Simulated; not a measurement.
Crystal: CaSi2.

```
CELL_PARAMETERS angstrom
3.85000 0.00000 0.00000
-1.92500 3.33420 0.00000
0.00000 0.00000 5.20000
ATOMIC_POSITIONS crystal
Ca 0.00000 0.00000 0.00000
Si 0.66667 0.33333 0.60000
Si 0.33333 0.66667 0.40000
```

Measurements of this composition are mostly on another form, of space group No. 166.

Base run:

| Property | Result |
| --- | --- |
| Program | unnamed code |
| Functional | LDA |
| Potentials or basis | built-in PAW |
| Cutoff | 420 eV (not typed: the program's choice for these potentials) |
| k mesh | 8 × 8 × 5 |
| Occupations | gaussian, width 0.05 eV |
| Spin | no spin polarisation |

Its results: band gap on the k mesh none (metal or under the smearing width); pressure -4.8 GPa; largest force 0.837 eV/Å.

Question: The run is repeated on the same cell with these changes: functional from LDA to PBE; occupations from gaussian, width 0.05 eV to gaussian, width 0.1 eV. What comes out?

Answer: Band gap on the k mesh none (metal or under the smearing width); pressure -1.2 GPa; largest force 0.854 eV/Å.

Caveats: the PAW data sets come from PBE, with cores solved anew for the run's functional, which leaves a small shift of forces and pressure (some runs).

Wall-clock times with 3 atoms in the input: LDA single point, 0.64 s; PBE single point, 0.8 s. They ran on 2 threads of Intel Xeon 6975P-C (Granite Rapids). Each time covers all that its run computed. The hosts were shared with other jobs. The program was a development build.
